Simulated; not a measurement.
# In2Au under changes of volume

One of the cells (22.907 Å³/atom); the others are scaled copies at fixed shape and fractional positions:

```xyz
3
Lattice="0.0000 3.2510 3.2510 3.2510 0.0000 3.2510 3.2510 3.2510 0.0000" Properties=species:S:1:pos:R:3 pbc="T T T"
Au    0.0000    0.0000    0.0000
In    4.8765    4.8765    4.8765
In    1.6255    1.6255    1.6255
```

- Program: an electronic-structure code
- Functional: PBEsol
- Potentials or basis: built-in PAW
- Cutoff: 420 eV (not typed: the program's choice for these potentials)
- k mesh: 7 × 7 × 7
- Occupations: fermi-dirac, width 0.05 eV
- Spin: no spin polarisation

```tsv
volume (Å³/atom)	energy over the lowest point (meV/atom)	pressure (GPa)
21.532	35.74	6.9
21.990	19.35	4.8
22.448	8.47	3.0
22.907	2.38	1.5
23.365	0.00	0.2
23.823	0.80	-0.9
24.281	?	?
```

Problem. What does the run at 24.281 Å³/atom give?

Solution. Energy over the lowest point 4.74 meV/atom; pressure -2.0 GPa.

Worked out: A Birch-Murnaghan fit of order 3 (a polynomial in V^(-2/3)) to the other rows has its minimum at 23.47 Å³/atom with B0 = V·E''(V) = 53 GPa (rough, since the energies scatter). It gives 4.09 meV/atom at 24.281 Å³/atom, against the run's 4.74, and -dE/dV = -1.5 GPa, against -2.0.

Energies are extrapolated to zero smearing.

Caveats: the PAW data sets come from PBE, with cores solved anew for the run's functional, which leaves a small shift of forces and pressure.

Timing: 7 timed runs behind this (PBEsol single point; inputs of 3 atoms) took 0.86 to 1.2 s of wall time each (median 0.9 s), on 2 threads of Intel Xeon Platinum 8488C (Sapphire Rapids). Launch command: `dft run input.yaml --threads 2 --pin off --max-ram 5632MiB --backend cpu --events-out ev --progress --plain --runs-dir out`. The hosts were shared with other jobs. The program was a development build.
